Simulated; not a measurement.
The system is TeRh.

```
CELL_PARAMETERS angstrom
3.99000 0.00000 0.00000
-1.99500 3.45544 0.00000
0.00000 0.00000 5.66000
ATOMIC_POSITIONS crystal
Te 0.66667 0.33333 0.75000
Te 0.33333 0.66667 0.25000
Rh 0.00000 0.00000 0.50000
Rh 0.00000 0.00000 0.00000
```

Base run:

```yaml
Program: an electronic-structure code
Functional: LDA
Potentials_or_basis: built-in PAW
Cutoff: "420 eV (not typed: the program's choice for these potentials)"
k_mesh: 8 × 8 × 5
Occupations: fermi-dirac, width 0.05 eV
Spin: no spin polarisation
```

Its results: band gap on the k mesh none (metal or under the smearing width); pressure -3.1 GPa.

Q: The run is repeated on the same cell with these changes: hubbard terms from none to Rh d U = 2 eV; hubbard projectors from none to ortho-atomic (the default). What comes out?

A: Band gap on the k mesh none (metal or under the smearing width); pressure -3.9 GPa.

Caveats: spin-orbit coupling is left out, which moves the levels of the heavy elements; the PAW data sets come from PBE, with cores solved anew for the run's functional, which leaves a small shift of forces and pressure; U without spin polarisation on a metal has little footing (some runs); the U is typed as a test and isn't derived for this compound (some runs).

Wall time of the runs with 4 atoms in the input: LDA+U band structure, 8.9 s; LDA band structure, 10 s. They ran on 2 threads of Arm Neoverse V2. Launch command: `dft run input.yaml --threads 2 --pin off --max-ram 5632MiB --backend cpu --events-out ev --progress --plain --runs-dir out`. This isn't a like-for-like benchmark. The hosts were shared, so the times are rough. The program was a development build.
